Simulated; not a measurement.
The system is TePd.

```
CELL_PARAMETERS angstrom
4.15210 0.00000 0.00000
-2.07605 3.59582 0.00000
0.00000 0.00000 5.67190
ATOMIC_POSITIONS crystal
Te 0.66667 0.33333 0.75000
Te 0.33333 0.66667 0.25000
Pd 0.00000 0.00000 0.50000
Pd 0.00000 0.00000 0.00000
```

Base run:

- Program: an electronic-structure code
- Functional: PBE
- Potentials or basis: built-in PAW
- Cutoff: 420 eV (not typed: the program's choice for these potentials)
- k mesh: 7 × 7 × 5
- Occupations: gaussian, width 0.011 eV
- Spin: no spin polarisation

Its results: band gap on the k mesh none (metal or under the smearing width); pressure 4.7 GPa.

**Question.** The run is repeated on the same cell with these changes: functional from PBE to LDA; occupations from gaussian, width 0.011 eV to fermi-dirac, width 0.05 eV. What comes out?

**Answer.** Band gap on the k mesh none (metal or under the smearing width); pressure -3.4 GPa.

Caveats: spin-orbit coupling is left out, which moves the levels of the heavy elements (some runs); the PAW data sets come from PBE, with cores solved anew for the run's functional, which leaves a small shift of forces and pressure (some runs).

Wall times with 4 atoms in the input: PBE single point, 0.81 s; LDA band structure, 2.4 s. They ran on 2 threads of AMD EPYC 9R45 (Zen 5). This isn't a like-for-like benchmark. The hosts were shared with other jobs. The program was a development build.
